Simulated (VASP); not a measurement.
Crystal: TiAu.

```
Au Ti
1.0
     3.25400    0.00000    0.00000
     0.00000    3.25400    0.00000
     0.00000    0.00000    3.25400
Au Ti
1 1
Direct
  0.00000 0.00000 0.00000
  0.50000 0.50000 0.50000
```

Measurements of this composition are mostly on another form, of space group No. 51.

| Property | Result |
| --- | --- |
| Program | VASP 6.6.1 |
| Task | relaxation of cell and atoms |
| Functional | LDA |
| Potentials or basis | VASP PAW LDA potentials, release 64 (Au, Ti_sv) |
| Cutoff | 600 eV |
| k mesh | 8 × 8 × 8 |
| Occupations | fermi-dirac, width 0.05 eV |
| Spin | no spin polarisation |

At the start: pressure -8.8 GPa; volume 17.23 Å³/atom.

Problem. How do energy, volume and symmetry change on relaxing?

Solution. Over 4 steps the energy falls by 28.6 meV/atom and the volume is 16.24 Å³/atom (-5.7 %); space group Pm-3m (No. 221, to 0.05 Å).

The path:
| step | energy change (eV) | largest force (eV/Å) | pressure (GPa) | volume (Å³) |
| --- | --- | --- | --- | --- |
| 1 | 0.0000 | 0.0000 | -8.76 | 34.46 |
| 2 | 0.0636 | 0.0000 | 16.61 | 29.97 |
| 3 | -0.0572 | 0.0000 | -0.20 | 32.52 |
| 4 | -0.0572 | 0.0000 | -0.02 | 32.48 |

Final structure:
```yaml
crystal:
  lattice:
    - [3.19066, 0.00000, 0.00000]
    - [0.00000, 3.19066, 0.00000]
    - [0.00000, 0.00000, 3.19066]
  atoms:
    - { symbol: Au, position: [0.00000, 0.00000, 0.00000] }
    - { symbol: Ti, position: [0.50000, 0.50000, 0.50000] }
```

Time and hardware: the LDA cell relaxation behind this (2 atoms in its input) took 56 s (wall time) on one MPI rank of Intel Xeon Platinum 8259CL (Skylake/Cascade Lake). The command was `mpirun -np 1 vasp_std > vasp.out`. The host was shared with other jobs, which can slow a run.
